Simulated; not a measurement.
Crystal: TiSeS.

```
Se Ti S
1.0
     3.48827    0.00000    0.00000
    -1.74413    3.02093    0.00000
     0.00000    0.00000    6.18189
Se Ti S
1 1 1
Direct
  0.66667 0.33333 0.24321
  0.33333 0.66667 0.98598
  0.00000 0.00000 0.77081
```

The cell comes from a database or a generator and needn't be the stable form of this composition.

Base run:

```yaml
Program: an electronic-structure code
Functional: PBEsol
Potentials_or_basis: all-electron LAPW, scalar-relativistic
Cutoff: 266 eV
Density_cutoff: 1065 eV
Basis_error_allowed: 0.001 eV/atom
k_mesh: 9 × 9 × 5
Occupations: fermi-dirac, width 0.05 eV
Spin: no spin polarisation
```

Its results: pressure -2.8 GPa; largest force 0.153 eV/Å.

**Question.** After a change of settings the same cell gave: pressure -5.2 GPa; largest force 0.317 eV/Å. Which change was it?
A. basis error allowed from 0.001 eV/atom to 0.002 eV/atom
B. basis error allowed from 0.001 eV/atom to 0.002 eV/atom; k mesh from 9 × 9 × 5 to 7 × 7 × 4
C. functional from PBEsol to LDA; basis error allowed from 0.001 eV/atom to 0.002 eV/atom
D. potentials or basis from all-electron LAPW, scalar-relativistic to all-electron PAW datasets made for the crystal

**Answer.** C.

Caveats: this functional lacks dispersion, which binds the layers, so the pressure and a relaxed spacing across them are unreliable (some runs).

Not every run made on this cell is shown here.

Run times: 7 timed runs behind this (inputs of 3 atoms) took 6.6 to 38 s of wall time each (median 19 s), on 2 threads of various AMD EPYC and Arm Neoverse processors. For example: PBEsol single point, 6.6 s; LDA band structure, 19 s; PBEsol band structure (4 runs), 12 to 38 s each. The times give a sense of scale, and aren't a controlled comparison. The hosts were shared, and the program was a development build.
